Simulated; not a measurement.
# How settings move the results for SnP

```yaml
crystal:
  lattice:
    - [-1.91550, 1.91550, 2.98150]
    - [1.91550, -1.91550, 2.98150]
    - [1.91550, 1.91550, -2.98150]
  atoms:
    - { symbol: Sn, position: [0.00000, 0.00000, 0.00000] }
    - { symbol: P, position: [0.42800, 0.42800, 0.00000] }
```

Atom numbers follow the list: Sn1, P2.

The cell is COD entry 4343767, as deposited and not checked against the literature; nothing was relaxed.

No spin–orbit coupling, which matters for the heavy atoms here.

Level of theory: DFT, PBE, PAW with the program's default frozen-core files, scalar-relativistic.

The runs use a Γ-centred 11×11×13 k mesh, Fermi–Dirac smearing of 0.05 eV, cutoff 420 eV, no spin polarisation; this mesh doesn't keep the crystal's whole symmetry, which leaves small spurious terms. One setting is then changed at a time.

P includes the program's estimate of the Pulay (finite-basis) term, listed apart; without it the pressure would be far more sensitive to the cutoff.

```tsv
PAW cutoff (eV)	free energy less the base's (meV/atom)	P (GPa)	Pulay term in P (GPa)	force Sn1 z (eV/Å)
420 (base)	0.0	3.25	0.04	-0.391
150	20793	10.08	597.46	-0.862
250	353	3.74	?	?
350	5.0	3.31	0.34	-0.392
500	-0.8	3.24	0.01	-0.391
600	-0.9	3.24	0.00	-0.391
```

Q: What belongs in the row "250", column "force Sn1 z (eV/Å)"?

A: -0.402.

Q: What belongs in the row "250", column "Pulay term in P (GPa)"?

A: 18.46.

Timing: 6 timed runs behind this (inputs of 2 atoms) took 17 to 87 s of wall time each (median 44 s), on one thread (processor not recorded). The program was a development build.
